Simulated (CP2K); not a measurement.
SnAs under changes of volume

One of the cells (22.918 Å³/atom); the others are scaled copies at fixed shape and fractional positions:

```
Sn As
1.0
     4.01707    0.00000    0.00000
     2.00854    3.47889    0.00000
     2.00854    1.15963    3.27993
Sn As
1 1
Direct
  0.00000 0.00000 0.00000
  0.50000 0.50000 0.50000
```

| Quantity | Value |
| --- | --- |
| Program | CP2K 2026.2 |
| Functional | r2SCAN |
| Potentials or basis | POTENTIAL_UZH Sn GTH-SCAN-q4, As GTH-SCAN-q5; TZVP-MOLOPT-SCAN-GTH basis |
| Density cutoff | 9184 eV |
| k mesh | 8 × 8 × 8 |
| Occupations | fermi-dirac, width 0.0259 eV |
| Spin | no spin polarisation |

```tsv
volume (Å³/atom)	energy over the lowest point (meV/atom)	pressure (GPa)
21.543	?	?
22.002	2.99	1.9
22.460	0.00	0.3
22.918	1.38	-1.1
23.377	6.33	-2.3
23.835	14.44	-3.4
24.294	25.68	-4.5
```

**Question.** What does the run at 21.543 Å³/atom give?

**Answer.** Energy over the lowest point 10.95 meV/atom; pressure 3.7 GPa.

Worked out: A Birch-Murnaghan fit of order 3 (a polynomial in V^(-2/3)) to the other rows has its minimum at 22.54 Å³/atom with B0 = V·E''(V) = 70 GPa and B' = 4.9. It gives 10.59 meV/atom at 21.543 Å³/atom, against the run's 10.95, and -dE/dV = 3.6 GPa, against 3.7.

Energies are extrapolated to zero smearing.

Caveats: the basis of atomic orbitals isn't converged, which shifts pressures, moduli and gaps.

Cost: 7 timed runs behind this (r2SCAN single point; inputs of 2 atoms) took 58 to 94 s of wall time each (median 83 s), on one thread of Arm Neoverse N1. Launch command: `OMP_NUM_THREADS=1 cp2k.psmp -i snas_eos.inp -o snas_eos.out`. The hosts were shared, so the times are rough.
